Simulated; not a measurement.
# MnPd under changes of volume

One of the cells (14.837 Å³/atom); the others are scaled copies at fixed shape and fractional positions:

```
CELL_PARAMETERS angstrom
2.87700 0.00000 0.00000
0.00000 2.87700 0.00000
0.00000 0.00000 3.58500
ATOMIC_POSITIONS crystal
Pd 0.50000 0.50000 0.50000
Mn 0.00000 0.00000 0.00000
```

```yaml
Program: an electronic-structure code
Functional: PBE
Potentials_or_basis: all-electron LAPW, scalar-relativistic
Cutoff: 281 eV (chosen from the basis error)
Basis_error_allowed: 0.0005 eV/atom
k_mesh: 9 × 9 × 8
Occupations: fermi-dirac, width 0.05 eV
Spin: collinear spin, ferromagnetic start
Starting_moments: "[0.0, 4.0] μB"
```

```csv
volume (Å³/atom),energy over the lowest point (meV/atom),pressure (GPa),moment (μB per cell)
13.947,47.92,13.5,4.30
14.243,?,?,?
14.540,11.55,6.2,4.36
14.837,3.01,3.0,4.38
15.133,0.00,0.2,4.40
15.430,1.91,-2.3,4.42
15.727,8.21,-4.5,4.43
```

Task: What does the run at 14.243 Å³/atom give?

Result: Energy over the lowest point 26.28 meV/atom; pressure 9.7 GPa; moment 4.33 μB per cell.

Worked out: A Birch-Murnaghan fit of order 3 (a polynomial in V^(-2/3)) to the other rows has its minimum at 15.16 Å³/atom with B0 = V·E''(V) = 134 GPa and B' = 4.9 at fixed shape and positions, which overstates the stiffness. It gives 26.29 meV/atom at 14.243 Å³/atom, against the run's 26.28, and -dE/dV = 9.8 GPa, against 9.7. A parabola through the other rows of the moment, of slope 0.0973 μB per Å³/atom there, gives 4.33 μB, against the run's 4.33.

Energies are extrapolated to zero smearing.

Timing: 7 timed runs behind this (PBE single point; inputs of 2 atoms) took 41 to 48 s of wall time each (median 45 s), on 2 threads of Intel Xeon at 2.7 GHz. Launch command: `dft run input.yaml --threads 2 --pin off --max-ram 6144MiB --backend cpu --events-out ev --progress --plain --runs-dir out`. The hosts were shared, so the times are rough. The program was a development build.
